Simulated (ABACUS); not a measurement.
**PtS: single point with PBEsol**

PtS:

```
Pt S
1.0
     3.49446    0.00000    0.00000
     0.00000    3.49446    0.00000
     0.00000    0.00000    6.11629
Pt S
2 2
Direct
  0.00000 0.50000 0.00000
  0.50000 0.00000 0.50000
  0.00000 0.00000 0.25000
  0.00000 0.00000 0.75000
```

The cell comes from a database or a generator and needn't be the stable form of this composition.

| Property | Result |
| --- | --- |
| Program | ABACUS 3.10.1 |
| Task | single point |
| Functional | PBEsol |
| Potentials or basis | SG15 ONCV 1.2 PBE |
| Cutoff | 1143 eV |
| Density cutoff | 4572 eV |
| Basis | plane waves |
| k mesh | 6 × 6 × 4 |
| Occupations | fermi-dirac, width 0.05 eV |
| Spin | no spin polarisation |

The pressure is -2.0 GPa and the band gap on the k mesh is 0.41 eV, direct.

Stress tensor (GPa, compression positive):
```
-1.62  0.00  0.00
 0.00 -1.62  0.00
 0.00  0.00 -2.78
```

Levels at points of the mesh, in eV from the valence-band top:
```csv
k point,band 22,band 23,band 24,band 25,band 26,band 27
"(0.00, 0.00, 0.00)",-1.93,-1.81,-1.48,3.44,3.44,3.51
"(0.50, 0.00, 0.00)",-0.94,-0.43,-0.34,1.24,2.64,2.78
"(0.50, 0.50, 0.00)",-1.88,0.00,0.00,0.41,1.19,4.25
"(0.00, 0.00, 0.50)",-1.97,-0.32,-0.32,1.48,1.48,5.57
"(0.50, 0.00, 0.50)",-1.86,-1.83,-0.52,2.07,3.49,3.71
"(0.50, 0.50, 0.50)",-1.12,-0.20,-0.20,1.66,1.66,3.24
```

Run time: 24 s on 4 MPI ranks on Intel(R) Xeon(R) 6975P-C (Granite Rapids), on a shared host, peak memory 0.4 GiB a rank.

Caveat: the potentials were made for another functional, which shifts forces and pressure; spin-orbit coupling is left out, which moves the levels of the heavy elements. A k mesh can miss the band edges.
